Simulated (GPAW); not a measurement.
Crystal: CdSe (Cadmoselite).

```
Cd Se
1.0
     4.30000    0.00000    0.00000
    -2.15000    3.72391    0.00000
     0.00000    0.00000    7.02000
Cd Se
2 2
Direct
  0.66667 0.33333 0.50000
  0.33333 0.66667 0.00000
  0.66667 0.33333 0.88500
  0.33333 0.66667 0.38500
```

- Program: GPAW 26.7.0
- Task: relaxation of cell and atoms
- Functional: SCAN
- Dispersion: D3(BJ)
- Potentials or basis: GPAW PAW data sets (gpaw-data 1.2.1)
- Cutoff: 600 eV
- Basis: pw
- k mesh: 5 × 5 × 3
- Occupations: fermi-dirac, width 0.05 eV
- Spin: no spin polarisation

At the start: pressure 0.4 GPa; volume 28.10 Å³/atom.

**Question.** Where does the relaxation end?

**Answer.** Over 4 steps the energy falls by 4.8 meV/atom and the volume is 28.24 Å³/atom (+0.5 %); space group P6_3mc (No. 186, to 0.05 Å).

Step by step:
```
step  energy change (eV)  largest force (eV/Å)  pressure (GPa)  volume (Å³)
   1              0.0000                0.2771            0.39       112.41
   2             -0.0051                0.2425            0.32       112.49
   3             -0.0191                0.0184            0.00       112.99
   4             -0.0192                0.0160            0.02       112.95
```

Final structure:
```
CELL_PARAMETERS angstrom
4.31805 0.00000 0.00000
-2.15902 3.73954 0.00000
0.00000 0.00000 6.99506
ATOMIC_POSITIONS crystal
Cd 0.66667 0.33333 0.50387
Cd 0.33333 0.66667 0.00388
Se 0.66667 0.33333 0.88140
Se 0.33333 0.66667 0.38140
```

Caveat: the real-space grid changes only in steps as the cell moves; the PAW data sets were made with another functional, which shifts forces and pressure a little.

The SCAN+D3(BJ) cell relaxation behind this (4 atoms in its input) needed 5.7 min on one thread of Arm Neoverse V1. The host was shared with other jobs, which can slow a run.
